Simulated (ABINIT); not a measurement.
# ZrS3 (P2_1/m) in ABINIT: further runs

The runs below take ZrS3 through band structure, with LDA, PBEsol.

All numbers are computed with ABINIT 10.8.3 (patched build); they aren't measurements. Logs are shortened: lines on timing, memory, paths and dates and some standing lists are left out, and cuts for length are marked. The log counts tension as positive stress, the text compression.

### Step 1. Starting point

Symmetry: P2_1/m, No. 11, monoclinic system. The conventional cell has a = 5.178 Å, b = 3.652 Å, c = 9.198 Å, α = 90.00°, β = 97.42°, γ = 90.00°. Zr (site symmetry m) is surrounded by 8 S at 2.61 to 2.74 Å. Around S (site symmetry m) lie 1 S at 2.06 Å. S (site symmetry m) has 4 Zr at 2.61 to 2.74 Å as nearest neighbours. S (site symmetry m) is surrounded by 1 S at 2.06 Å.

The cell comes from a database or a generator and needn't be the stable form of this composition.

### Step 2. Band structure, LDA

Input file run.abi:

```
# Datasets: ground state, then fixed potential
ndtset 2

# Pseudopotentials
pp_dirpath "./"
pseudos "Zr.LDA_PW-JTH.xml, S.LDA_PW-JTH.xml"

# Structure
acell 3*1.0 Angstrom
rprim
     5.1784842734     0.0000000000     0.0000000000
     0.0000000000     3.6516246600     0.0000000000
    -1.1882176588     0.0000000000     9.1208161970
ntypat 2
znucl 40 16
natom 8
typat 1 1 2 2 2 2 2 2
xcart
     3.2901139619     0.9129061650     3.1759892330
     0.7001526527     2.7387184950     5.9448269640
     2.2587977436     2.7387184950     1.6069727092
     1.7314688710     0.9129061650     7.5138434878
     3.2898721697     2.7387184950     5.0419301886
     0.7003944449     0.9129061650     4.0788860084
    -0.3280835997     0.9129061650     7.5164136426
     4.3183502143     2.7387184950     1.6044025544 Angstrom
chkprim 0
chksymtnons 0
tolsym 1.0e-6

# Plane-wave basis
ecut 20.0
pawecutdg 40.0

# Exchange and correlation
ixc 7

# Bands and occupations
occopt 3
tsmear 0.05 eV

# SCF cycle
nstep 100

# Output
iomode 3
prtwf 0
prteig 0
prtebands 0
enunit 1
prtden1 1

# Dataset 1
kptopt1 1
ngkpt1 5 7 3
nshiftk1 1
shiftk1 0.0 0.0 0.0
nband1 36
tolvrs1 1.0e-9

# Dataset 2: bands along G-Y-H-C-E-M1-A-X-H1
iscf2 -2
getden2 1
nband2 42
nbdbuf2 4
tolwfr2 1.0e-11
kptopt2 -8
ndivsm2 5
prteig2 1
kptbounds2
     0.0000000000     0.0000000000     0.0000000000
     0.0000000000     0.0000000000     0.5000000000
    -0.4715029100     0.0000000000     0.6081876577
    -0.5000000000     0.0000000000     0.5000000000
    -0.5000000000     0.5000000000     0.5000000000
    -0.5284970900     0.5000000000     0.3918123423
    -0.5000000000     0.5000000000     0.0000000000
    -0.5000000000     0.0000000000     0.0000000000
    -0.5284970900     0.0000000000     0.3918123423
```

Potentials or basis: JTH PAW LDA v2.0.

Launch:

```bash
> abinit run.abi > log 2>&1
```

run.abo:

```text
.Version 10.8.3 of ABINIT
 DATASET    1 : space group P2_1/m (# 11); Bravais mP (primitive monocl.)
================================================================================
 Values of the parameters that define the memory need for DATASET  1.
     intxc =       0    ionmov =       0      iscf =      17    lmnmax =      18
     lnmax =       6     mgfft =      72  mpssoang =       3    mqgrid =    4908
     natom =       8  nloc_mem =       2    nspden =       1   nspinor =       1
    nsppol =       1      nsym =       4    n1xccc =       1    ntypat =       2
    occopt =       3   xclevel =       1
       mpw =        4993          nfft =       86400          nkpt =          32
 PAW method is used; the additional fine FFT grid is defined by:
   mgfftf=       100    nfftf =    240000
================================================================================
================================================================================

 DATASET    2 : space group P2_1/m (# 11); Bravais mP (primitive monocl.)
================================================================================
 Values of the parameters that define the memory need for DATASET  2.
     intxc =       0    ionmov =       0      iscf =      -2    lmnmax =      18
     lnmax =       6     mgfft =      72  mpssoang =       3    mqgrid =    4908
     natom =       8  nloc_mem =       2    nspden =       1   nspinor =       1
    nsppol =       1      nsym =       4    n1xccc =       1    ntypat =       2
    occopt =       3   xclevel =       1
       mpw =        5000          nfft =       86400          nkpt =         196
 PAW method is used; the additional fine FFT grid is defined by:
   mgfftf=       100    nfftf =    240000
================================================================================
================================================================================

--------------------------------------------------------------------------------
------------- Echo of variables that govern the present computation ------------
--------------------------------------------------------------------------------
 -outvars: echo values of preprocessed input variables --------
            acell      1.8897261259E+00  1.8897261259E+00  1.8897261259E+00 Bohr
              amu      9.12240000E+01  3.20660000E+01
          chkprim           0
      chksymtnons           0
             ecut      2.00000000E+01 Hartree
           enunit           1
           getden1          0
[... 3181 lines left out ...]
 -42.81848  -42.81539  -21.03951  -20.99755  -20.88982  -20.87917  -20.80438  -20.77591
  -9.24546   -9.01054   -6.58638   -5.48035   -4.23837   -4.21445    0.05669    0.33690
   1.18296    1.39813    1.47363    2.19148    2.34279    3.38888    3.78198    4.69657
   5.22010    5.22744    5.27269    5.35386    5.56399    5.65047    6.76649    7.16007
   8.98019    9.08051    9.35276    9.60935    9.76391    9.81566    9.87314   10.47985
  10.57619   11.22506
 kpt#   2, nband= 42, wtk=  1.00000, kpt=  0.0000  0.0000  0.0250 (reduced coord)
 -42.81848  -42.81539  -21.03951  -20.99755  -20.88982  -20.87917  -20.80439  -20.77591
  -9.24516   -9.01090   -6.58627   -5.48035   -4.23839   -4.21442    0.05720    0.33703
   1.16873    1.41199    1.47426    2.19161    2.34257    3.38952    3.78225    4.69483
   5.22016    5.22242    5.27762    5.35379    5.56367    5.65022    6.76567    7.16101
   8.98007    9.08064    9.35185    9.60956    9.76376    9.81589    9.87184   10.48201
  10.57825   11.24115
 kpt#   3, nband= 42, wtk=  1.00000, kpt=  0.0000  0.0000  0.0500 (reduced coord)
 -42.81848  -42.81539  -21.03950  -20.99755  -20.88982  -20.87917  -20.80439  -20.77591
  -9.24426   -9.01199   -6.58596   -5.48035   -4.23846   -4.21435    0.05873    0.33742
[... 1341 lines left out ...]
 kpt# 195, nband= 42, wtk=  1.00000, kpt= -0.5267  0.0000  0.3673 (reduced coord)
 -42.81700  -42.81673  -21.02220  -21.01881  -20.88475  -20.88387  -20.79693  -20.79457
  -9.01540   -8.90738   -6.09543   -6.01798   -4.96280   -4.86320    0.92757    1.40747
   1.94189    2.00307    2.31391    2.39197    3.23335    3.38500    3.71632    3.91325
   4.08980    4.15218    4.76431    5.30539    5.45185    5.46710    7.07788    7.15532
   7.31393    7.54779    8.50392    8.57956    9.42117    9.51722   10.08291   10.21889
  10.60128   10.80607
 kpt# 196, nband= 42, wtk=  1.00000, kpt= -0.5285  0.0000  0.3918 (reduced coord)
 -42.81700  -42.81673  -21.02232  -21.01868  -20.88479  -20.88384  -20.79701  -20.79449
  -9.01575   -8.90731   -6.09929   -6.01520   -4.96198   -4.86110    0.92390    1.39923
   1.93837    2.00452    2.31334    2.39177    3.22449    3.39309    3.74985    3.92376
   4.08743    4.15924    4.74822    5.28071    5.44739    5.46551    7.07505    7.16097
   7.31733    7.54983    8.50129    8.58398    9.42926    9.52006   10.09015   10.22524
  10.59643   10.80030

== END DATASET(S) ==============================================================
================================================================================

 -outvars: echo values of variables after computation  --------
            acell      1.8897261259E+00  1.8897261259E+00  1.8897261259E+00 Bohr
           etotal1    -1.5794123441E+02
            fcart1     5.6593467985E-05  4.5727286038E-31  4.4979894569E-04
                      -5.6593467985E-05 -4.5727286038E-31 -4.4979894569E-04
                      -2.6632677183E-03 -0.0000000000E+00  4.7605715353E-03
                       2.6632677183E-03 -0.0000000000E+00 -4.7605715353E-03
                       1.0209609086E-04 -0.0000000000E+00 -1.3059924321E-03
                      -1.0209609086E-04 -0.0000000000E+00  1.3059924321E-03
                      -2.6565274218E-03 -1.8290914415E-30 -5.3209733459E-03
                       2.6565274218E-03  1.8290914415E-30  5.3209733459E-03
            rprim      5.1784842734E+00  0.0000000000E+00  0.0000000000E+00
                       0.0000000000E+00  3.6516246600E+00  0.0000000000E+00
                      -1.1882176588E+00  0.0000000000E+00  9.1208161970E+00
           strten1     1.4306693500E-04  1.7672553047E-04  1.4849088384E-04
                       0.0000000000E+00 -8.4700653026E-07  0.0000000000E+00
           xangst      3.2901139619E+00  9.1290616500E-01  3.1759892330E+00
                       7.0015265270E-01  2.7387184950E+00  5.9448269640E+00
                       2.2587977436E+00  2.7387184950E+00  1.6069727092E+00
                       1.7314688710E+00  9.1290616500E-01  7.5138434878E+00
                       3.2898721697E+00  2.7387184950E+00  5.0419301886E+00
                       7.0039444490E-01  9.1290616500E-01  4.0788860084E+00
                      -3.2808359970E-01  9.1290616500E-01  7.5164136426E+00
                       4.3183502143E+00  2.7387184950E+00  1.6044025544E+00
             xred      7.1524155000E-01  2.5000000000E-01  3.4821327000E-01
                       2.8475845000E-01  7.5000000000E-01  6.5178673000E-01
                       4.7661566000E-01  7.5000000000E-01  1.7618738000E-01
                       5.2338434000E-01  2.5000000000E-01  8.2381262000E-01
                       7.6213641999E-01  7.5000000000E-01  5.5279375000E-01
                       2.3786358001E-01  2.5000000000E-01  4.4720625000E-01
                       1.2573562000E-01  2.5000000000E-01  8.2409441000E-01
                       8.7426438000E-01  7.5000000000E-01  1.7590559000E-01
 Calculation completed.
```

It took 25 min on 1 thread of AMD EPYC 7R43 (Zen 3), shared host; peak memory 0.8 GiB.

Results:

* Free energy: -4297.7999 eV
* Pressure: -4.6 GPa
* Largest force: 0.306 eV/Å
* Band gap on the k mesh: 1.01 eV, indirect (least direct gap 1.07 eV)
* Band gap along the path: 1.03 eV, indirect (least direct gap 1.06 eV)
* Valence electrons inside the program's atomic spheres: Zr 8.95; S 3.57, 3.59

Forces on the atoms (eV/Å):
```
Zr   0.003  0.000  0.023
Zr  -0.003  0.000 -0.023
S   -0.137  0.000  0.245
S    0.137  0.000 -0.245
S    0.005  0.000 -0.067
S   -0.005  0.000  0.067
S   -0.137  0.000 -0.274
S    0.137  0.000  0.274
```

Stress tensor (GPa, compression positive):
```
-4.21  0.00  0.02
 0.00 -5.20  0.00
 0.02  0.00 -4.37
```

Levels at the corners of the path, in eV from the valence-band top:
```tsv
point	band 27	band 28	band 29	band 30	band 31	band 32	band 33	band 34
Γ	-0.38	-0.30	-0.09	0.00	1.12	1.51	3.33	3.43
Y	-0.31	-0.26	-0.14	-0.03	1.03	1.61	3.31	3.45
H	-0.90	-0.37	-0.20	-0.19	1.42	1.51	1.67	1.90
C	-0.93	-0.44	-0.21	-0.19	1.41	1.51	1.70	1.84
E	-1.43	-1.43	-0.94	-0.94	1.90	1.90	3.24	3.24
M1	-1.42	-1.42	-0.93	-0.93	1.92	1.92	3.21	3.21
A	-1.47	-1.47	-0.84	-0.84	1.89	1.89	3.16	3.16
X	-0.51	-0.17	-0.12	-0.12	1.40	1.51	1.67	1.82
H1	-0.90	-0.37	-0.20	-0.19	1.42	1.51	1.67	1.90
```

### Step 3. Band structure, PBEsol

run.abi: that of step 2 with these lines changed.

```diff
@@ -5,3 +5,3 @@
 pp_dirpath "./"
-pseudos "Zr.LDA_PW-JTH.xml, S.LDA_PW-JTH.xml"
+pseudos "Zr.GGA_PBE-JTH.xml, S.GGA_PBE-JTH.xml"
 
@@ -33,5 +33,6 @@
 pawecutdg 40.0
+pawxcdev 0
 
 # Exchange and correlation
-ixc 7
+ixc -116133
```

Potentials or basis: JTH PAW PBE v2.0.

Launch:

```bash
> abinit run.abi > log 2>&1
```

Wall time 34 min (1 thread of AMD EPYC 7R43 (Zen 3), shared host); peak memory 0.81 GiB.

It converged, with:

- Free energy: -4277.8365 eV
- Pressure: -2.5 GPa
- Largest force: 0.285 eV/Å
- Band gap on the k mesh: 1.06 eV, indirect (least direct gap 1.11 eV)
- Band gap along the path: 1.07 eV, indirect (least direct gap 1.10 eV)
- Valence electrons inside the program's atomic spheres: Zr 8.94; S 3.57, 3.58

Forces in eV/Å, atoms in the order of the input:
```
Zr   0.003  0.000  0.043
Zr  -0.003  0.000 -0.043
S   -0.214  0.000  0.174
S    0.214  0.000 -0.174
S    0.005  0.000  0.000
S   -0.005  0.000  0.000
S   -0.214  0.000 -0.188
S    0.214  0.000  0.188
```

Stress tensor (GPa, compression positive):
```
-2.05  0.00  0.02
 0.00 -3.17  0.00
 0.02  0.00 -2.36
```

Levels at the corners of the path, in eV from the valence-band top:
| point | band 26 | band 27 | band 28 | band 29 | band 30 | band 31 | band 32 | band 33 | band 34 | band 35 |
| --- | --- | --- | --- | --- | --- | --- | --- | --- | --- | --- |
| Γ | -0.43 | -0.39 | -0.30 | -0.09 | 0.00 | 1.15 | 1.55 | 3.36 | 3.45 | 3.74 |
| Y | -0.42 | -0.32 | -0.27 | -0.14 | -0.03 | 1.07 | 1.66 | 3.34 | 3.47 | 3.65 |
| H | -1.50 | -0.88 | -0.37 | -0.21 | -0.19 | 1.47 | 1.55 | 1.70 | 1.93 | 2.90 |
| C | -1.53 | -0.91 | -0.44 | -0.22 | -0.20 | 1.46 | 1.55 | 1.73 | 1.88 | 2.93 |
| E | -1.81 | -1.44 | -1.44 | -0.94 | -0.94 | 1.94 | 1.94 | 3.27 | 3.27 | 3.45 |
| M1 | -1.81 | -1.43 | -1.43 | -0.93 | -0.93 | 1.96 | 1.96 | 3.24 | 3.24 | 3.45 |
| A | -1.77 | -1.48 | -1.48 | -0.84 | -0.84 | 1.93 | 1.93 | 3.20 | 3.20 | 3.46 |
| X | -1.56 | -0.51 | -0.17 | -0.13 | -0.13 | 1.44 | 1.55 | 1.71 | 1.85 | 2.93 |
| H1 | -1.50 | -0.88 | -0.37 | -0.21 | -0.19 | 1.47 | 1.55 | 1.70 | 1.93 | 2.90 |

Caveat: the PAW data sets were made with another functional, which shifts forces and pressure a little; this functional lacks dispersion, which binds the layers, so the pressure and a relaxed spacing across them are unreliable.
